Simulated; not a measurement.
CaSb2:

```
Sb Ca
1.0
     4.69673    0.00000    0.00000
     0.00000    4.27080    0.00000
    -2.02930    0.00000    8.76930
Sb Ca
4 2
Direct
  0.95001 0.75000 0.38303
  0.04999 0.25000 0.61697
  0.19961 0.75000 0.98053
  0.80039 0.25000 0.01947
  0.59071 0.75000 0.71222
  0.40929 0.25000 0.28778
```

The cell is a database's computed one.

| Property | Result |
| --- | --- |
| Program | unnamed code |
| Task | relaxation of cell and atoms |
| Functional | PBE |
| Dispersion | D3(BJ) |
| Potentials or basis | built-in PAW |
| Cutoff | 420 eV (not typed: the program's choice for these potentials) |
| k mesh | 6 × 6 × 3 |
| Occupations | fermi-dirac, width 0.05 eV |
| Spin | no spin polarisation |

At the start: volume 29.32 Å³/atom.

Problem. Where does the relaxation end?

Solution. It ends after 7 steps and the volume is 26.98 Å³/atom (-8.0 %); space group Cmcm (No. 63, to 0.05 Å).

Step by step:
```tsv
step	energy change (eV)	largest force (eV/Å)	volume (Å³)
1	0.0000	0.3399	175.90
2	-0.1268	0.2226	162.07
3	-0.1614	0.1101	162.76
4	-0.1744	0.0813	161.96
5	-0.1773	0.0304	161.89
6	-0.1776	0.0090	161.89
7	-0.1754	0.0090	161.89
```

Final structure:
```cif
data_structure
_symmetry_space_group_name_H-M 'P 1'
_symmetry_Int_Tables_number 1
_cell_length_a 4.5379
_cell_length_b 4.2801
_cell_length_c 8.6374
_cell_angle_alpha 90.000
_cell_angle_beta 105.208
_cell_angle_gamma 90.000
_cell_volume 161.89
loop_
_atom_site_label
_atom_site_type_symbol
_atom_site_fract_x
_atom_site_fract_y
_atom_site_fract_z
_atom_site_occupancy
Sb1 Sb 0.93599 0.75000 0.37559 1
Sb2 Sb 0.06401 0.25000 0.62441 1
Sb3 Sb 0.24325 0.75000 0.98732 1
Sb4 Sb 0.75675 0.25000 0.01268 1
Ca1 Ca 0.60249 0.75000 0.70348 1
Ca2 Ca 0.39751 0.25000 0.29652 1
```

Caveat: the plane-wave basis is chosen anew once the cell has moved, so the energies of steps on either side of that aren't comparable.

Timing: the PBE+D3(BJ) cell relaxation behind this (6 atoms in its input) took 21 s on 2 threads of AMD EPYC 9R45 (Zen 5), with a peak memory of 0.66 GiB. The command was `dft run input.yaml --threads 2 --pin off --max-ram 5632MiB --backend cpu --events-out ev --progress --plain --runs-dir out`. The host was shared, so the time is rough. The program was a development build.
